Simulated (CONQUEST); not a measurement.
The system is Si.

```
Si
1.0
     3.84928    0.00000    0.00000
     0.00000    3.84928    0.00000
     0.00000    0.00000    5.44370
Si
4
Direct
  0.00000 0.00000 0.50000
  0.50000 0.50000 0.00000
  0.00000 0.50000 0.25000
  0.50000 0.00000 0.75000
```

```yaml
Program: CONQUEST 1.3
Task: single point
Functional: PBE
Potentials_or_basis: PseudoDojo NC PBE, SZ, grid cutoff 120 Ha
k_mesh: 7 × 7 × 5
Occupations: fermi-dirac, width 0.05 eV
Spin: no spin polarisation
```

On this cell: pressure 8.5 GPa; largest force zero by symmetry; band gap on the k mesh 2.11 eV.

The same run follows on a disturbed copy (atoms moved at random, drawn with an rms of 0.05 Å):

```xyz
4
Lattice="3.8493 0.0000 0.0000 0.0000 3.8493 0.0000 0.0000 0.0000 5.4437" Properties=species:S:1:pos:R:3 pbc="T T T"
Si    0.0096    0.0384    2.7182
Si    1.9343    1.9630    5.4401
Si    1.8929    3.8338    4.0713
Si    3.8175    1.9092    1.3494
```

Q: What does the disturbed cell give?

A: The energy moves by +20.9 meV/atom; pressure 8.8 GPa; largest force 1.215 eV/Å; band gap on the k mesh 1.65 eV.

Forces on the atoms (eV/Å):
```
Si  -0.753 -0.943 -0.114
Si  -0.753 -0.943 -0.114
Si   0.755  0.946  0.114
Si   0.755  0.946  0.114
```

Caveats: the atomic basis is small; an odd mesh through Γ misses points on the zone boundary, where band edges often lie; the basis of atomic orbitals isn't converged, which shifts pressures, moduli and gaps; the run breaks the cell's symmetry a little (some runs).

Time and hardware: of two timed runs behind this (PBE single point), the shorter took 7.2 s of wall time and the longer 7.7 s, on one thread of Intel Xeon Platinum 8488C (Sapphire Rapids). Launch command: `Conquest`. The hosts were shared with other jobs.
